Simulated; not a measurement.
The system is YbSe.

```
CELL_PARAMETERS angstrom
0.00000 2.93350 2.93350
2.93350 0.00000 2.93350
2.93350 2.93350 0.00000
ATOMIC_POSITIONS crystal
Yb 0.00000 0.00000 0.00000
Se 0.50000 0.50000 0.50000
```

Base run:

- Program: an electronic-structure code
- Functional: LDA
- Potentials or basis: all-electron LAPW, scalar-relativistic
- Cutoff: 247 eV (chosen from the basis error)
- Basis error allowed: 0.001 eV/atom
- k mesh: 8 × 8 × 8
- Occupations: fermi-dirac, width 0.05 eV
- Spin: collinear spin, ferromagnetic start
- Starting moments: [1.0, 0.0] μB

Its results: pressure -5.8 GPa; net moment 0.00 μB per cell.

Task: The run is repeated on the same cell with these changes: functional from LDA to PBEsol. What comes out?

Result: Pressure -3.5 GPa; net moment 0.00 μB per cell.

PBEsol binds less tightly than LDA, so the same cell stands under more pressure.

Caveats: an open f shell can end in a state above the lowest; the starting moments weren't kept.

Wall times with 2 atoms in the input: LDA band structure, 38 s; PBEsol band structure, 39 s. They ran on 2 threads of Arm Neoverse V1. The times give a sense of scale, and aren't a controlled comparison. The hosts were shared with other jobs. The program was a development build.
